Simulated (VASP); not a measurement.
TaW:

```xyz
2
Lattice="1.6141 -2.3070 0.0000 1.6141 2.3070 0.0000 0.0000 0.0000 4.5214" Properties=species:S:1:pos:R:3 pbc="T T T"
Ta    0.0000    0.0000    0.0000
W     1.6141    0.0000    2.2607
```

The cell comes from a database or a generator and needn't be the stable form of this composition.

```yaml
Program: VASP 6.6.1
Task: relaxation of cell and atoms
Functional: PBE
Potentials_or_basis: VASP PAW PBE potentials, release 64 (Ta_pv, W_sv)
Cutoff: 600 eV
k_mesh: 8 × 8 × 5
Occupations: fermi-dirac, width 0.05 eV
Spin: no spin polarisation
```

At the start: pressure 3.5 GPa; volume 16.84 Å³/atom.

Q: Where does the relaxation end?

A: Over 10 steps the energy falls by 2.9 meV/atom and the volume is 17.06 Å³/atom (+1.3 %); space group Cmmm (No. 65, to 0.05 Å).

Step by step:
```tsv
step	energy change (eV)	largest force (eV/Å)	pressure (GPa)	volume (Å³)
1	0.0000	0.0000	3.49	33.67
2	0.0344	0.0000	-9.09	35.49
3	-0.0053	0.0000	-0.16	34.15
4	-0.0053	0.0000	-0.08	34.14
5	-0.0058	0.0000	0.01	34.12
6	-0.0059	0.0000	0.06	34.12
7	-0.0059	0.0000	0.06	34.11
8	-0.0059	0.0000	-0.17	34.14
9	-0.0059	0.0000	-0.08	34.13
10	-0.0059	0.0000	0.05	34.11
```

Final structure:
```cif
data_structure
_symmetry_space_group_name_H-M 'P 1'
_symmetry_Int_Tables_number 1
_cell_length_a 2.8171
_cell_length_b 2.8171
_cell_length_c 4.5680
_cell_angle_alpha 90.000
_cell_angle_beta 90.000
_cell_angle_gamma 109.773
_cell_volume 34.11
loop_
_atom_site_label
_atom_site_type_symbol
_atom_site_fract_x
_atom_site_fract_y
_atom_site_fract_z
_atom_site_occupancy
Ta1 Ta 0.00000 0.00000 0.00000 1
W1 W 0.50000 0.50000 0.50000 1
```

The PBE cell relaxation behind this (2 atoms in its input) took 2.4 min of wall time on one MPI rank of Intel Xeon Platinum 8488C (Sapphire Rapids). Launch command: `mpirun -np 1 vasp_std > vasp.out`. The host was shared, so the time is rough.
